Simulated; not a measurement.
Rough cost of magnetic runs on HfCo (Pm-3m), 2 threads of Arm Neoverse V1, on a shared host.

```
Hf Co
1.0
     3.16400    3.16400    0.00000
     3.16400    0.00000    3.16400
     3.16400    0.00000   -3.16400
Hf Co
2 2
Direct
  0.50000 0.25000 0.75000
  0.50000 0.75000 0.25000
  0.00000 0.00000 0.00000
  0.00000 0.50000 0.50000
```

```tsv
run	functional, mesh	k points solved	bands	iterations	wall time (s)	peak memory (GiB)
PAW: no spin polarisation	PBE, 8×8×8	29	52	7	3.9	0.43
PAW: start Co3↑ Co4↓	PBE, 8×8×8	29	53	24	9.1	0.47
AE-PAW: parallel moments	PBE, 8×8×8	29	55	27	60	1.3
AE-PAW: start Co3↑ Co4↓	PBE, 8×8×8	29	55	21	47	1.6
PAW: parallel moments	PBE, 8×8×8	29	54	23	17	0.47
```
